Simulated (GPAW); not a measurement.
Runs of GPAW 26.7.0 on TiAu. The structure is hexagonal, space group P-6m2 (No. 187). Conventional cell: a = 2.986 Å, b = 2.986 Å, c = 4.554 Å, α = 90.00°, β = 90.00°, γ = 120.00°. Au (site symmetry -6m2) is surrounded by 6 Ti at 2.86 Å and 6 Au at 2.99 Å. Around Ti (site symmetry -6m2) lie 6 Au at 2.86 Å and 6 Ti at 2.99 Å. Measurements of this composition are mostly on another form, of space group No. 51.

```tsv
level	gap on the mesh (eV)	pressure (GPa)	relaxed volume (Å³/atom)
PBEsol+D3	none	0.0	(a)
PBEsol+D3(BJ)+ATM	none	0.0	(b)
PBEsol+D4	none	0.0	16.37
PBEsol	none	0.0	16.65
PBEsol+D3(BJ)	none	0.0	15.92
```

Alike in all rows: task relaxation of cell and atoms; potentials or basis PAW data sets generated in the run's folder for this functional, pw; no spin polarisation; cell relaxed; k mesh 9 × 9 × 5; cutoff (eV) 600; smearing fermi-dirac 0.05 eV.

**Question.** Estimate the missing entries.

**Answer.** (a) 15.87; (b) 16.10.

Caveats: with these Cu and Au data sets, volumes or pressures lay over 1.5 % or 2 GPa off other programs in two to four cells of ten; the real-space grid changes only in steps as the cell moves; pairwise dispersion overbinds metals, which lowers pressure and volume (some runs).

A k mesh can miss the band edges, and the runs leave out spin-orbit coupling on Au.

A gap of «none» marks a metal or a gap under the smearing width.

Cost: 5 timed runs behind this (inputs of 2 atoms) needed 2.3 to 3.5 min of wall time each (median 2.4 min), on one thread of Arm Neoverse V2. For example: PBEsol+D3 cell relaxation, 2.3 min; PBEsol cell relaxation, 2.4 min; PBEsol+D3(BJ) cell relaxation, 2.4 min; PBEsol+D4 cell relaxation, 3.5 min. The times give a sense of scale, and aren't a controlled comparison. The hosts were shared with other jobs.
